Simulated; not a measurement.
## PbO: Field gradients at the nuclei

The cell is a COD entry, ions relaxed with PBE at fixed cell.

Space group Pbcm (No. 57); a = 5.8931, b = 5.4904, c = 4.7528 Å.

```
site  Wyckoff  site symmetry       x       y       z
  Pb       4d            ..m  0.2330  0.9919  0.2500
   O       4d            ..m  0.8601  0.0882  0.2500
```

One atom of each set is listed.

Method: Kohn–Sham DFT, PBE, plane waves and PAW, scalar-relativistic, 420 eV cutoff, Γ-centred 6×6×7 k-points, Fermi–Dirac smearing 0.01 eV.

C_Q = eQV_zz/h, which is 24.18 MHz for Q = 1 b and V_zz = 10²¹ V/m²; η = (V_xx − V_yy)/V_zz.

¹⁷O: I = 5/2, Q = -25.58 mb. Q values from Pyykkö, Mol. Phys. 116, 1328 (2018).

```json
{"site": "Pb", "atoms": "4", "first shell": "4 O at 2.26–2.48 Å; also 1 O at 3.32 Å", "V_zz (10²¹ V/m²)": "-34.9", "η": "0.19", "C_Q (MHz)": "–"}
{"site": "O", "atoms": "4", "first shell": "4 Pb at 2.26–2.48 Å; also 1 Pb at 3.32 Å", "V_zz (10²¹ V/m²)": "3.14", "η": "0.30", "C_Q (MHz)": "-1.94"}
```

At Pb V_zz points towards the open side of its shell (within 8°).

Pb has no stable isotope with a ground-state quadrupole moment in the table, so no C_Q is given.

Spin–orbit coupling is left out, which by the program's warning shifts gradients at and beside heavy atoms such as Pb by some per cent, and by up to a factor of two.

The run behind this (8 atoms in its input) took 3.9 min of wall time on one thread of Arm Neoverse N1, with a peak memory of 0.66 GiB. Command: `dft run input.yaml --threads 1 --pin off --max-ram 3072MiB --backend cpu --events-out ev --progress --plain --runs-dir out`. The host was shared, and the program was a development build.
